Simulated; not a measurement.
## AuCClO: input, output and frames of a trajectory

Method: DFT PBEsol, scalar-relativistic, plane waves, PAW. Settings: plane waves to 420 eV, k-mesh 2×2×1 (shifted by 0.5, 0.5, 0.0 steps), Fermi–Dirac smearing 0.039 eV. The mesh is coarse. Spin–orbit coupling is left out, which can shift energies with elements as heavy as these. No spin polarisation.

16 atoms, starting at 1.01 times the perfect crystal's volume (space group Cmcm, the cell as given, not relaxed at this level); Langevin thermostat and barostat at 450 K (friction 0.005 fs⁻¹), target pressure 0 GPa; 46 steps of 2 fs. The run is short and not equilibrated. The steps keep the starting cell's plane waves.

The run converged.

Command:
```bash
dft run input.yaml --threads 4 --pin off --max-ram 5120MiB --backend cpu --events-out ev --progress --plain --runs-dir out
```

Input:
```yaml
crystal:
  lattice:
    - [4.4877983683, 0.0, 5.5994373189]
    - [4.4877983683, 0.0, -5.5994373189]
    - [-2.2438991842, 8.3744280974, 0.0]
  atoms:
    - { symbol: C, position: [0.1856885, 0.9356885, 0.242754] }
    - { symbol: C, position: [0.6856885, 0.4356885, 0.242754] }
    - { symbol: C, position: [0.8143115, 0.0643115, 0.757246] }
    - { symbol: C, position: [0.3143115, 0.5643115, 0.757246] }
    - { symbol: Au, position: [0.242996, 0.992996, 0.471984] }
    - { symbol: Au, position: [0.742996, 0.492996, 0.471984] }
    - { symbol: Au, position: [0.757004, 0.007004, 0.528016] }
    - { symbol: Au, position: [0.257004, 0.507004, 0.528016] }
    - { symbol: Cl, position: [0.689041, 0.939041, 0.256164] }
    - { symbol: Cl, position: [0.189041, 0.439041, 0.256164] }
    - { symbol: Cl, position: [0.310959, 0.060959, 0.743836] }
    - { symbol: Cl, position: [0.810959, 0.560959, 0.743836] }
    - { symbol: O, position: [0.15139, 0.90139, 0.10556] }
    - { symbol: O, position: [0.65139, 0.40139, 0.10556] }
    - { symbol: O, position: [0.84861, 0.09861, 0.89444] }
    - { symbol: O, position: [0.34861, 0.59861, 0.89444] }
basis:
  ecutwfc: 420
kpoints:
  mp_grid: { grid: [2, 2, 1], shift: [0.5, 0.5, 0.0] }
hamiltonian:
  xc: pbesol
scf:
  occupations: { method: fermi_dirac, width: 0.0388 }
  lower_state_search: "off"
  convergence: { dr2_threshold: 1.0e-07 }
output:
  forces: true
  stress: true
md:
  timestep: 2.0
  n_steps: 46
  ensemble: npt_langevin
  temperature: 450.0
  initial_velocities: maxwell_boltzmann
  seed: 76411
  friction: 0.005
  pressure: 0.0
```

Output (its end):
```
...
--- Per-component energies (eV) ---
  E_band       = -2536.005199
  E_kinetic    = 4076.676822
  E_local      = -20139.539352  (includes V_loc(G=0)·N_el)
  E_nonlocal   = 731.091778
  E_hartree    = 8283.798635
  E_xc         = -1788.182825
  E_vxc        = -2161.625167  (∫ρ·V_xc dr)
  E_paw        = -41817.342524  (= ΣΔE_a)
  E_vpaw       = -1610.223490  (= ΣTr[D̂ρ^β])
  E_aug_tail   = 0.015576  (compensation charges beyond the density's cutoff)
  E_ewald      = -8845.848080
  E_core_change = 1.777198  (= ΣΔE_core)
  E_smearing   = -0.000000  (= −TS)
  E_closure    = -0.000000  (closes the sum)
  Σ components = -59497.552772   (vs F -59497.552772, Δ=0.00e0)
--- Forces (eV/Å), atoms counted from 1 ---
  atom   1  C      0.04030428    -0.18230262    -0.01406232
  atom   2  C      1.26482476    -0.61934010    -0.07144888
  atom   3  C     -0.44459679     1.19672542     0.18621846
  atom   4  C      0.27004180    -2.20735438     0.52213831
  atom   5  Au    -0.17889567     1.10542490    -0.27794777
  atom   6  Au    -0.54358284    -0.07335391     0.03436208
  atom   7  Au     0.00803628    -2.30374974     0.06268927
  atom   8  Au    -0.11194928     0.50078821    -0.41177259
  atom   9  Cl     0.03114564     0.49656093    -0.27957103
  atom  10  Cl     0.16014553     0.03712392     0.12706852
  atom  11  Cl     0.29477323    -0.84339161     0.38703882
  atom  12  Cl     0.18560210    -0.25031372    -0.22975615
  atom  13  O     -0.01385270    -0.03506516     0.37298440
  atom  14  O     -1.01822679     1.02324662     0.12404703
  atom  15  O      0.15276498     0.49015717    -0.34075768
  atom  16  O     -0.09653272     1.66483029    -0.19122953
  max |Σ_I F_I| component: 1.38e-5 eV/Å
--- Stress (GPa, compression-positive) ---
       -0.428917       0.403631      -0.012663
        0.403628      -0.155487      -0.037513
       -0.012663      -0.037513      -0.261048
  P = ⅓ Tr σ = -0.2818 GPa (-2.818 kbar)
--- MD trajectory: 46 steps, t = 0.0 → 92.0 fs ---
  final state: T = 288.0 K   F+E_penalty+E_count = -59497.55268777 eV   E_kin = 0.595611 eV
  conserved energy: peak-to-peak 6.726e-3 eV (4.203e-4 eV/atom) over 92.0 fs
  cell: V = 393.6948 Å³ at the end; means of 47 rows, the approach among them: V = 406.6404 Å³, P_inst = -0.5601 GPa
  mean static stress (GPa): xx -0.5091  yy -1.0302  zz -0.6907  yz -0.0496  xz -0.0015  xy 0.1546
  the result is of one more SCF, on plane waves selected at the last cell: its energy does not rank with the rows'
```

Frames along the run (Å, eV/Å; dE is the potential energy from the first frame):

```xyz
16
Lattice="4.488 0.000 5.599 4.488 0.000 -5.599 -2.244 8.374 0.000" Properties=species:S:1:pos:R:3:forces:R:3 pbc="T T T" time_fs=0.00 dE_eV=0.0000 T_K=422
C     4.488    2.033   -4.200    0.027   -0.598    0.000
C     4.488    2.033    1.400    0.027   -0.598    0.000
C     2.244    6.342    4.200   -0.027    0.598    0.000
C     2.244    6.342   -1.400   -0.027    0.598    0.000
Au    4.488    3.953   -4.200   -0.039   -0.146    0.000
Au    4.488    3.953    1.400   -0.039   -0.146    0.000
Au    2.244    4.422    4.200    0.039    0.146    0.000
Au    2.244    4.422   -1.400    0.039    0.146    0.000
Cl    6.732    2.145   -1.400   -0.004    0.627    0.000
Cl    2.244    2.145   -1.400   -0.004    0.627    0.000
Cl    0.000    6.229    1.400    0.004   -0.627    0.000
Cl    4.488    6.229    1.400    0.004   -0.627    0.000
O     4.488    0.884   -4.200    0.000    1.423    0.000
O     4.488    0.884    1.400    0.000    1.423    0.000
O     2.244    7.490    4.200    0.000   -1.423    0.000
O     2.244    7.490   -1.400    0.000   -1.423    0.000
16
Lattice="4.483 0.000 5.593 4.483 0.000 -5.593 -2.241 8.365 0.000" Properties=species:S:1:pos:R:3:forces:R:3 pbc="T T T" time_fs=8.00 dE_eV=0.0995 T_K=366
C     4.503    2.018   -4.192   -0.080    0.690   -0.006
C     4.462    1.988    1.389    0.366    1.259   -0.092
C     2.311    6.320    4.239   -0.255   -1.290   -0.227
C     2.219    6.351   -1.415    0.014   -1.213    0.138
Au    4.475    3.946   -4.183    0.054   -0.089   -0.028
Au    4.478    3.941    1.399   -0.244   -0.125    0.053
Au    2.263    4.430    4.178    0.211   -0.737    0.203
Au    2.234    4.409   -1.386   -0.020    0.879   -0.149
Cl    6.734    2.121   -1.390   -0.044    0.939   -0.088
Cl    2.203    2.169   -1.431    0.030    0.139    0.062
Cl   -0.017    6.236    1.382   -0.009   -0.781    0.029
Cl    4.487    6.264    1.414    0.039   -1.133   -0.024
O     4.499    0.881   -4.213    0.042    0.243    0.025
O     4.565    0.858    1.348   -0.194    0.054    0.065
O     2.275    7.447    4.235    0.085    1.037    0.076
O     2.199    7.484   -1.422    0.005    0.128   -0.037
16
Lattice="4.477 0.000 5.586 4.477 0.000 -5.586 -2.238 8.354 0.000" Properties=species:S:1:pos:R:3:forces:R:3 pbc="T T T" time_fs=14.00 dE_eV=0.1857 T_K=365
C     4.517    2.026   -4.188   -0.182    0.814    0.030
C     4.450    1.989    1.376    0.877   -1.082   -0.245
C     2.348    6.277    4.267   -0.362    1.849   -0.410
C     2.194    6.325   -1.438    0.049    0.761    0.339
Au    4.464    3.938   -4.169    0.139    0.182   -0.070
Au    4.468    3.929    1.399   -0.370    0.191    0.057
Au    2.277    4.430    4.158    0.220   -1.599    0.331
Au    2.225    4.398   -1.369   -0.086    1.122   -0.328
Cl    6.722    2.113   -1.383   -0.041    0.977   -0.158
Cl    2.171    2.188   -1.455    0.055   -0.320    0.120
Cl   -0.032    6.231    1.369   -0.023   -0.811    0.058
Cl    4.473    6.273    1.418    0.067   -1.340   -0.031
O     4.504    0.892   -4.219    0.083   -0.138    0.016
O     4.619    0.845    1.309   -0.628    2.262    0.222
O     2.312    7.426    4.253    0.175   -1.253    0.172
O     2.168    7.475   -1.439    0.025   -1.615   -0.103
16
Lattice="4.463 0.000 5.569 4.463 0.000 -5.569 -2.232 8.329 0.000" Properties=species:S:1:pos:R:3:forces:R:3 pbc="T T T" time_fs=22.00 dE_eV=0.2068 T_K=338
C     4.516    2.047   -4.168   -0.268    0.035    0.023
C     4.472    1.981    1.350    0.313    2.174   -0.025
C     2.376    6.253    4.293   -0.205   -2.204   -0.546
C     2.147    6.291   -1.463    0.200   -1.245    0.569
Au    4.442    3.926   -4.145    0.204    0.540   -0.089
Au    4.449    3.909    1.400   -0.358    0.539    0.044
Au    2.298    4.418    4.130    0.141   -1.745    0.486
Au    2.210    4.382   -1.346   -0.157    1.344   -0.504
Cl    6.695    2.122   -1.372   -0.013    0.704   -0.236
Cl    2.140    2.206   -1.474    0.073   -0.946    0.165
Cl   -0.054    6.198    1.353   -0.031   -0.508    0.089
Cl    4.435    6.266    1.418    0.074   -1.412   -0.033
O     4.490    0.911   -4.215    0.134   -0.009    0.032
O     4.660    0.876    1.251   -0.113   -1.262    0.016
O     2.364    7.365    4.266    0.061    3.209    0.195
O     2.106    7.420   -1.465   -0.055    0.787   -0.185
16
Lattice="4.455 0.000 5.558 4.455 0.000 -5.558 -2.227 8.313 0.000" Properties=species:S:1:pos:R:3:forces:R:3 pbc="T T T" time_fs=28.00 dE_eV=0.1901 T_K=322
C     4.512    2.054   -4.163   -0.300   -0.062    0.046
C     4.505    2.020    1.331    0.621   -1.404   -0.360
C     2.393    6.212    4.306   -0.120    2.870   -0.719
C     2.123    6.252   -1.466    0.058    1.519    0.557
Au    4.429    3.919   -4.127    0.239    0.569   -0.111
Au    4.434    3.896    1.400   -0.285    1.289    0.069
Au    2.312    4.407    4.114    0.067   -2.063    0.529
Au    2.194    4.370   -1.330   -0.130    1.171   -0.525
Cl    6.681    2.137   -1.364   -0.001    0.367   -0.285
Cl    2.125    2.208   -1.479    0.068   -1.244    0.170
Cl   -0.069    6.168    1.342   -0.038   -0.199    0.111
Cl    4.407    6.248    1.421    0.055   -1.372   -0.043
O     4.481    0.921   -4.226    0.152   -0.266    0.029
O     4.684    0.889    1.201   -0.494    1.499    0.332
O     2.401    7.362    4.277    0.032   -1.189    0.343
O     2.061    7.401   -1.493    0.076   -1.487   -0.144
16
Lattice="4.441 0.000 5.541 4.441 0.000 -5.541 -2.221 8.287 0.000" Properties=species:S:1:pos:R:3:forces:R:3 pbc="T T T" time_fs=36.00 dE_eV=0.0950 T_K=370
C     4.497    2.045   -4.172   -0.279   -0.481    0.089
C     4.564    2.029    1.295   -0.173    1.414    0.063
C     2.386    6.239    4.303   -0.020   -2.158   -0.777
C     2.088    6.236   -1.448    0.163   -0.633    0.484
Au    4.407    3.913   -4.105    0.235   -0.074   -0.185
Au    4.407    3.883    1.400   -0.070    1.359    0.051
Au    2.332    4.384    4.093   -0.084   -0.337    0.607
Au    2.175    4.360   -1.310   -0.114    0.978   -0.424
Cl    6.658    2.163   -1.351    0.043   -0.273   -0.291
Cl    2.108    2.194   -1.477    0.078   -1.189    0.147
Cl   -0.091    6.123    1.324   -0.026    0.400    0.155
Cl    4.365    6.196    1.432   -0.014   -0.940   -0.046
O     4.478    0.909   -4.259    0.144    0.226    0.060
O     4.697    0.923    1.157    0.118   -1.790   -0.072
O     2.450    7.352    4.302    0.029    2.713    0.277
O     2.004    7.360   -1.537   -0.029    0.785   -0.137
16
Lattice="4.431 0.000 5.529 4.431 0.000 -5.529 -2.216 8.269 0.000" Properties=species:S:1:pos:R:3:forces:R:3 pbc="T T T" time_fs=42.00 dE_eV=0.0768 T_K=364
C     4.482    2.026   -4.187   -0.215    0.670    0.220
C     4.597    2.055    1.274   -0.206   -0.831   -0.096
C     2.385    6.230    4.278    0.505    2.372   -0.506
C     2.063    6.211   -1.415    0.044    1.092    0.076
Au    4.393    3.909   -4.092    0.211   -0.792   -0.237
Au    4.386    3.877    1.397    0.064    1.572    0.042
Au    2.345    4.367    4.078   -0.191    0.444    0.497
Au    2.161    4.358   -1.294   -0.112    0.105   -0.264
Cl    6.637    2.181   -1.347    0.056   -0.793   -0.251
Cl    2.094    2.169   -1.470    0.101   -0.748    0.127
Cl   -0.110    6.092    1.311   -0.012    0.837    0.179
Cl    4.331    6.152    1.438   -0.078   -0.484   -0.042
O     4.476    0.900   -4.299    0.100   -0.645    0.002
O     4.694    0.930    1.143    0.067   -0.220    0.086
O     2.487    7.382    4.332   -0.415   -2.085    0.036
O     1.966    7.339   -1.569    0.080   -0.496    0.131
16
Lattice="4.423 0.000 5.518 4.423 0.000 -5.518 -2.211 8.253 0.000" Properties=species:S:1:pos:R:3:forces:R:3 pbc="T T T" time_fs=50.00 dE_eV=0.1545 T_K=314
C     4.473    2.013   -4.213   -0.210   -0.793    0.081
C     4.628    2.064    1.255   -0.439   -0.462    0.016
C     2.409    6.280    4.236    0.180   -2.497   -0.557
C     2.028    6.210   -1.383    0.168   -0.107    0.037
Au    4.379    3.907   -4.081    0.208   -1.353   -0.311
Au    4.364    3.878    1.393    0.223    0.924    0.001
Au    2.367    4.355    4.063   -0.185    1.936    0.313
Au    2.141    4.361   -1.275   -0.132   -0.580   -0.148
Cl    6.617    2.202   -1.339    0.026   -1.316   -0.170
Cl    2.071    2.137   -1.464    0.137   -0.138    0.126
Cl   -0.139    6.072    1.303    0.002    1.140    0.221
Cl    4.294    6.101    1.452   -0.148    0.320   -0.031
O     4.465    0.875   -4.357    0.097    1.099    0.241
O     4.705    0.940    1.139    0.199   -0.716   -0.005
O     2.521    7.387    4.374   -0.093    1.767    0.135
O     1.923    7.316   -1.596   -0.033    0.779    0.053
16
Lattice="4.419 0.000 5.514 4.419 0.000 -5.514 -2.210 8.247 0.000" Properties=species:S:1:pos:R:3:forces:R:3 pbc="T T T" time_fs=56.00 dE_eV=0.2017 T_K=343
C     4.460    1.995   -4.231   -0.137    0.647    0.244
C     4.639    2.055    1.247   -0.560    0.518    0.150
C     2.434    6.282    4.200    0.482    1.074    0.279
C     2.000    6.214   -1.363    0.023    1.293   -0.424
Au    4.373    3.902   -4.077    0.153   -1.405   -0.361
Au    4.350    3.883    1.390    0.326   -0.157   -0.085
Au    2.385    4.354    4.054   -0.162    2.016    0.146
Au    2.126    4.363   -1.261   -0.157   -0.761   -0.092
Cl    6.605    2.202   -1.328    0.018   -1.256   -0.129
Cl    2.054    2.117   -1.457    0.162    0.205    0.124
Cl   -0.156    6.075    1.299    0.038    0.948    0.259
Cl    4.270    6.064    1.455   -0.186    1.040   -0.010
O     4.464    0.873   -4.402    0.051   -0.093    0.147
O     4.733    0.936    1.149    0.250   -1.327   -0.084
O     2.535    7.414    4.408   -0.427   -1.967   -0.621
O     1.884    7.326   -1.617    0.127   -0.775    0.457
16
Lattice="4.416 0.000 5.510 4.416 0.000 -5.510 -2.208 8.241 0.000" Properties=species:S:1:pos:R:3:forces:R:3 pbc="T T T" time_fs=64.00 dE_eV=0.2278 T_K=332
C     4.441    1.994   -4.231    0.002   -0.871   -0.231
C     4.618    2.033    1.235   -0.130   -0.899    0.101
C     2.487    6.316    4.182    0.046   -1.190    0.107
C     1.964    6.250   -1.349    0.232   -0.994   -0.102
Au    4.361    3.889   -4.075    0.031   -0.600   -0.291
Au    4.334    3.888    1.381    0.269   -1.474   -0.192
Au    2.407    4.360    4.047   -0.042    1.757    0.103
Au    2.107    4.366   -1.244   -0.211   -0.398   -0.092
Cl    6.591    2.182   -1.313    0.025   -0.621   -0.151
Cl    2.043    2.097   -1.440    0.180    0.555    0.121
Cl   -0.184    6.103    1.303    0.116    0.244    0.296
Cl    4.241    6.032    1.456   -0.161    1.754    0.013
O     4.465    0.869   -4.462   -0.035    1.336    0.589
O     4.786    0.903    1.162   -0.139    0.707    0.043
O     2.538    7.422    4.436   -0.150   -0.107   -0.441
O     1.836    7.339   -1.628   -0.034    0.802    0.127
16
Lattice="4.414 0.000 5.508 4.414 0.000 -5.508 -2.207 8.237 0.000" Properties=species:S:1:pos:R:3:forces:R:3 pbc="T T T" time_fs=70.00 dE_eV=0.2699 T_K=327
C     4.423    1.989   -4.229    0.036    0.675   -0.034
C     4.575    1.999    1.230   -0.056    1.116    0.229
C     2.537    6.323    4.172   -0.217   -1.230    0.203
C     1.951    6.252   -1.338   -0.165    1.314   -0.754
Au    4.351    3.877   -4.072   -0.061    0.077   -0.219
Au    4.324    3.888    1.373    0.062   -2.001   -0.224
Au    2.423    4.368    4.043    0.061    1.162    0.108
Au    2.092    4.367   -1.232   -0.174   -0.396   -0.080
Cl    6.584    2.155   -1.306    0.047    0.003   -0.196
Cl    2.033    2.088   -1.421    0.179    0.683    0.111
Cl   -0.210    6.128    1.314    0.182   -0.299    0.311
Cl    4.220    6.028    1.461   -0.080    1.746    0.001
O     4.458    0.889   -4.498   -0.032   -0.347    0.344
O     4.821    0.896    1.171   -0.081   -0.766   -0.051
O     2.537    7.426    4.448   -0.035   -0.108   -0.525
O     1.797    7.359   -1.631    0.334   -1.629    0.775
16
Lattice="4.408 0.000 5.500 4.408 0.000 -5.500 -2.204 8.226 0.000" Properties=species:S:1:pos:R:3:forces:R:3 pbc="T T T" time_fs=78.00 dE_eV=0.3060 T_K=299
C     4.408    1.998   -4.229    0.127   -0.782   -0.431
C     4.509    1.970    1.234    0.909   -0.228    0.029
C     2.585    6.290    4.152   -0.470   -0.086    0.439
C     1.939    6.276   -1.345    0.218   -2.270    0.186
Au    4.341    3.861   -4.063   -0.152    0.913   -0.148
Au    4.311    3.882    1.363   -0.287   -1.742   -0.131
Au    2.442    4.380    4.034    0.109    0.018    0.098
Au    2.071    4.362   -1.215   -0.124    0.050   -0.168
Cl    6.580    2.127   -1.305    0.068    0.539   -0.246
Cl    2.018    2.087   -1.398    0.167    0.656    0.112
Cl   -0.242    6.146    1.334    0.241   -0.714    0.327
Cl    4.191    6.048    1.474    0.056    1.147   -0.073
O     4.444    0.895   -4.531   -0.085    0.672    0.692
O     4.860    0.881    1.163   -0.816    0.918    0.103
O     2.536    7.397    4.431    0.111   -0.635   -0.703
O     1.757    7.352   -1.616   -0.072    1.543   -0.085
16
Lattice="4.401 0.000 5.491 4.401 0.000 -5.491 -2.201 8.213 0.000" Properties=species:S:1:pos:R:3:forces:R:3 pbc="T T T" time_fs=84.00 dE_eV=0.3263 T_K=274
C     4.396    1.990   -4.241    0.130   -0.313   -0.210
C     4.484    1.942    1.238    0.345    2.111    0.107
C     2.611    6.254    4.136   -0.433   -1.095    0.057
C     1.926    6.248   -1.344   -0.486    1.737   -0.584
Au    4.334    3.847   -4.055   -0.205    1.166   -0.182
Au    4.301    3.871    1.354   -0.414   -1.281   -0.048
Au    2.455    4.386    4.024    0.083   -0.932    0.053
Au    2.056    4.353   -1.203   -0.069    0.025   -0.210
Cl    6.575    2.121   -1.306    0.065    0.639   -0.257
Cl    2.013    2.093   -1.378    0.153    0.452    0.106
Cl   -0.271    6.145    1.350    0.286   -0.869    0.355
Cl    4.172    6.073    1.484    0.124    0.477   -0.153
O     4.425    0.891   -4.534   -0.067    0.079    0.488
O     4.868    0.885    1.166   -0.186   -1.213   -0.011
O     2.546    7.346    4.408    0.072    1.239   -0.247
O     1.727    7.363   -1.595    0.602   -2.223    0.739
16
Lattice="4.389 0.000 5.476 4.389 0.000 -5.476 -2.195 8.190 0.000" Properties=species:S:1:pos:R:3:forces:R:3 pbc="T T T" time_fs=92.00 dE_eV=0.3161 T_K=288
C     4.392    1.977   -4.262    0.040   -0.182   -0.014
C     4.460    1.956    1.236    1.265   -0.619   -0.071
C     2.634    6.192    4.134   -0.445    1.197    0.186
C     1.885    6.245   -1.368    0.270   -2.207    0.522
Au    4.319    3.833   -4.040   -0.179    1.105   -0.278
Au    4.287    3.849    1.342   -0.544   -0.073    0.034
Au    2.472    4.385    4.011    0.008   -2.304    0.063
Au    2.034    4.341   -1.186   -0.112    0.501   -0.412
Cl    6.568    2.126   -1.309    0.031    0.497   -0.280
Cl    2.004    2.107   -1.350    0.160    0.037    0.127
Cl   -0.310    6.126    1.372    0.295   -0.843    0.387
Cl    4.152    6.101    1.487    0.186   -0.250   -0.230
O     4.388    0.873   -4.529   -0.014   -0.035    0.373
O     4.856    0.879    1.172   -1.018    1.023    0.124
O     2.557    7.302    4.361    0.153    0.490   -0.341
O     1.694    7.338   -1.537   -0.096    1.665   -0.191
```

Wall time of the runs with 16 atoms in the input: PBEsol single point, 2.1 s; PBEsol dynamics run, 68 s. They ran on 4 threads (processor not recorded). This isn't a like-for-like benchmark. The program was a development build.
